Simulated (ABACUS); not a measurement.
ZrPRu under changes of volume

One of the cells (15.237 Å³/atom); the others are scaled copies at fixed shape and fractional positions:

```
Ru Zr P
1.0
     6.45438    0.00000    0.00000
    -3.22719    5.58966    0.00000
     0.00000    0.00000    3.80105
Ru Zr P
3 3 3
Direct
  0.00000 0.24439 0.50000
  0.24439 0.00000 0.50000
  0.75561 0.75561 0.50000
  0.00000 0.58407 0.00000
  0.58407 0.00000 0.00000
  0.41593 0.41593 0.00000
  0.00000 0.00000 0.00000
  0.33333 0.66667 0.50000
  0.66667 0.33333 0.50000
```

The cell is a database's computed one.

```yaml
Program: ABACUS 3.10.1
Functional: PBEsol
Potentials_or_basis: PseudoDojo NC SR 0.4.1 PBEsol standard
Cutoff: 1143 eV
Density_cutoff: 4572 eV
Basis: plane waves
k_mesh: 5 × 5 × 7
Occupations: fermi-dirac, width 0.05 eV
Spin: no spin polarisation
```

```csv
volume (Å³/atom),energy over the lowest point (meV/atom),pressure (GPa),largest force (eV/Å)
14.323,?,?,?
14.628,4.39,4.8,0.037
14.932,0.00,-0.1,0.010
15.237,4.52,-4.6,0.052
15.542,17.01,-8.5,0.090
15.847,36.60,-12.0,0.122
16.151,62.55,-15.2,0.152
```

Q: What does the run at 14.323 Å³/atom give?

A: Energy over the lowest point 18.73 meV/atom; pressure 10.4 GPa; largest force 0.090 eV/Å.

Worked out: A Birch-Murnaghan fit of order 3 (a polynomial in V^(-2/3)) to the other rows has its minimum at 14.92 Å³/atom with B0 = V·E''(V) = 229 GPa and B' = 4.4 at fixed shape and positions, which overstates the stiffness. It gives 18.71 meV/atom at 14.323 Å³/atom, against the run's 18.73, and -dE/dV = 10.3 GPa, against 10.4.

Energies are extrapolated to zero smearing.

Caveats: there are fewer bands than atomic start orbitals, so a level may be missed at k points of high symmetry.

Timing: 7 timed runs behind this (PBEsol equation of state; inputs of 9 atoms) needed 71 to 87 s of wall time each (median 80 s), on 4 MPI ranks of Intel Xeon Platinum 8488C (Sapphire Rapids). Launch command: `OMP_NUM_THREADS=1 mpirun -np 4 abacus > log`. The hosts were shared with other jobs.
